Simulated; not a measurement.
Theory: DFT PBE, scalar-relativistic, plane waves, PAW. All cells share a 420 eV cutoff and Γ-centred k meshes spaced about 0.3 Å⁻¹ or finer (0.25 for metals, 2π included). No spin polarisation.

A is a structure of Ca3BiN on record, a cell as deposited in COD. B is the lowest cell that a search over 30 trial structures found without seeing A, relaxed at this level.

A.

```
Ca Bi N
1.0
     4.88840    0.00000    0.00000
     0.00000    4.88840    0.00000
     0.00000    0.00000    4.88840
Ca Bi N
3 1 1
Direct
  0.00000 0.50000 0.50000
  0.50000 0.00000 0.50000
  0.50000 0.50000 0.00000
  0.00000 0.00000 0.00000
  0.50000 0.50000 0.50000
```

B.

```
Ca Bi N
1.0
     4.91154    0.00000    0.00000
     0.00000    4.91154    0.00000
     0.00000    0.00000    4.91154
Ca Bi N
3 1 1
Direct
  0.00000 0.00000 0.50000
  0.50000 0.00000 0.00000
  0.00000 0.50000 0.00000
  0.50000 0.50000 0.50000
  0.00000 0.00000 0.00000
```

Question: Relax A in the same way. Is it the structure of B, and which is lower?

Answer: A relaxes into the same structure; its volume changes by 1.4 % to 23.69 Å³/atom. The two are level, and the search found it.

Spin–orbit coupling, which can matter for Bi, is left out. Some structure types and database cells were kept out of the candidates from the start, so a known form may be missing.

Run times: 3 of the runs behind this (PBE cell relaxation; inputs of 5 atoms) needed 15 to 48 s of wall time each, on one thread of Intel Xeon 6975P-C (Granite Rapids). Launch command: `dft run input.yaml --threads 1 --pin off --max-ram 2560MiB --backend cpu --events-out ev --progress --plain --runs-dir out`. The hosts were shared, so the times are rough. The program was a development build.
